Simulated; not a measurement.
H interstitial in GaP

The calculation used DFT PBE, scalar-relativistic, plane waves, PAW. Run with 420 eV cutoff, 3×3×3 k-mesh, Gaussian smearing of 0.01 eV, collinear spin in charge 0 alone.

Host crystal, relaxed:

```
CELL_PARAMETERS angstrom
0.00000 2.75256 2.75256
2.75256 0.00000 2.75256
2.75256 2.75256 0.00000
ATOMIC_POSITIONS crystal
Ga 0.00000 0.00000 0.00000
P 0.25000 0.25000 0.25000
```

Supercell of 32 atoms, rows in host cell vectors: 1 -3 1; -3 1 1; 1 1 -3. Atoms relax at the host's cell, keeping the symmetry that the supercell leaves at the site. The cell is small, so energies carry finite-size errors of tenths of an eV. The host's Kohn–Sham gap is 1.58 eV. Atoms are taken from and returned to the elements' standard states. Charged cells are corrected for image charges with the computed static dielectric tensor (mean 12.9) and aligned with the host's potential at far atoms (alignment terms reach 0.07 eV; the program doubts the alignment in some charges, where it is up to 0.07 eV). No band-filling term is added, and the Fermi level counts from the host's valence band top.

Defect: H interstitial at (0.500, 0.500, 0.500) of the host cell.

**Question.** What is the formation energy of the neutral defect?

**Answer.** 2.19 eV.

**Question.** Does the neutral defect carry a moment, and how do its surroundings relax?

**Answer.** It changes the cell's moment by 1.00 μB. The nearest neighbours before are 4 P at 2.38 Å, 6 Ga at 2.75 Å; after relaxation the atoms near the site are 4 P at 2.37 Å, 6 Ga at 2.76 Å; the largest move is 0.02 Å.

**Question.** Charges +1, 0, -1 were computed. Which is stable where in the gap?

**Answer.** Among the charges computed the stable one is 0 at the valence band top, changing to -1 at 0.91 eV. In charge +1 the extra carrier would gain by moving to a band edge of the host, so it isn't bound in the gap. In charge +1 the cell has partly filled bands: a level of the defect may be part filled, the carrier may sit in the host's bands, or levels may cross between the k points, so transitions that involve it are doubtful. Other sites of the defect weren't tried. Levels between neighbouring charges: (+1/0) -0.19 eV, (0/-1) 0.91 eV.

Run times: 7 of the runs behind this (inputs of 2 to 33 atoms) took 4.1 to 47 s of wall time each (median 28 s), on 1 to 4 threads of Arm Neoverse V1 or Intel Xeon 6975P-C (Granite Rapids), where recorded. Of these: PBE single point (32 atoms), 24 s on 4 threads; PBE relaxation (3 runs, 33 atoms), 30 to 47 s each on 4 threads. Launch command of the longest: `dft run input.yaml --threads 4 --pin off --max-ram 8192MiB --backend cpu --events-out ev --progress --plain --runs-dir out`. The times give a sense of scale, and aren't a controlled comparison. Some machines were shared, so the times are rough. The program was a development build.
